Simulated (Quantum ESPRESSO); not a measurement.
**TePt under changes of volume**

One of the cells (22.651 Å³/atom); the others are scaled copies at fixed shape and fractional positions:

```
CELL_PARAMETERS angstrom
1.98157 1.14406 6.66103
-1.98157 1.14406 6.66103
0.00000 -2.28812 6.66103
ATOMIC_POSITIONS crystal
Pt 0.12967 0.12967 0.12967
Pt 0.87033 0.87033 0.87033
Te 0.40200 0.40200 0.40200
Te 0.59800 0.59800 0.59800
```

```yaml
Program: Quantum ESPRESSO 7.5
Functional: PBE
Potentials_or_basis: PseudoDojo 0.4.1 SR PBE standard
Cutoff: 1143 eV
Density_cutoff: 4572 eV
k_mesh: 4 × 4 × 4
Occupations: fermi-dirac, width 0.05 eV
Spin: no spin polarisation
```

| volume (Å³/atom) | energy over the lowest point (meV/atom) | pressure (GPa) | largest force (eV/Å) |
| --- | --- | --- | --- |
| 21.292 | 104.78 | 15.8 | 1.579 |
| 21.745 | 65.56 | 12.0 | 1.253 |
| 22.198 | 36.55 | 8.6 | 0.954 |
| 22.651 | 16.61 | 5.6 | 0.682 |
| 23.104 | ? | ? | ? |
| 23.557 | 0.00 | 0.5 | 0.330 |
| 24.010 | 1.63 | -1.6 | 0.305 |

Task: What does the run at 23.104 Å³/atom give?

Result: Energy over the lowest point 4.73 meV/atom; pressure 2.9 GPa; largest force 0.433 eV/Å.

Worked out: A Birch-Murnaghan fit of order 3 (a polynomial in V^(-2/3)) to the other rows has its minimum at 23.66 Å³/atom with B0 = V·E''(V) = 114 GPa and B' = 5.2 at fixed shape and positions, which overstates the stiffness. It gives 4.73 meV/atom at 23.104 Å³/atom, against the run's 4.73, and -dE/dV = 2.9 GPa, against 2.9.

Energies are extrapolated to zero smearing.

Caveats: all runs use coarse meshes; forces of over 1 eV/Å show positions far from the minimum, so gaps and moduli don't describe the material at rest (some runs).

Run times: 7 timed runs behind this (PBE single point; inputs of 4 atoms) took 2.2 to 2.3 min of wall time each (median 2.3 min), on one thread of AMD EPYC 7B13 (Zen 3). Launch command: `OMP_NUM_THREADS=1 pw.x -in pw.in > pw.out`. The hosts were shared, so the times are rough.
